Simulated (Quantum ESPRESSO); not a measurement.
**TiMo: equation of state with LDA**

The system is TiMo.

```
CELL_PARAMETERS angstrom
1.59357 -2.36042 0.00000
1.59357 2.36042 0.00000
0.00000 0.00000 4.25072
ATOMIC_POSITIONS crystal
Mo 0.00000 0.00000 0.00000
Ti 0.50000 0.50000 0.50000
```

The cell comes from a database or a generator and needn't be the stable form of this composition.

| Item | Value |
| --- | --- |
| Program | Quantum ESPRESSO 7.5 |
| Task | equation of state |
| Functional | LDA |
| Potentials or basis | GBRV 1.5 LDA |
| Cutoff | 612 eV |
| Density cutoff | 4898 eV |
| k mesh | 10 × 10 × 6 |
| Occupations | fermi-dirac, width 0.05 eV |
| Spin | no spin polarisation |

```json
{
 "Equilibrium volume": "14.99 Å³/atom (rough: see the caveat)",
 "Bulk modulus at fixed shape and positions": "200 GPa (rough)"
}
```

Energy against volume, from the lowest point:
| volume (Å³/atom) | energy (meV/atom) |
| --- | --- |
| 15.030 | 0.00 |
| 15.350 | 5.12 |
| 15.669 | 17.81 |
| 15.989 | 37.30 |
| 16.309 | 62.96 |
| 16.629 | 94.16 |
| 16.948 | 130.34 |

All runs of the series together: 3.7 min on 2 threads of AMD EPYC 7R43 64-Core Processor (Zen 3), with other jobs on the host.

Caveat: the minimum lies near or beyond the end of the volumes run; the cell was scaled at fixed shape and fractional positions, which overstates the stiffness of a crystal with free parameters, most of all of layers and chains.
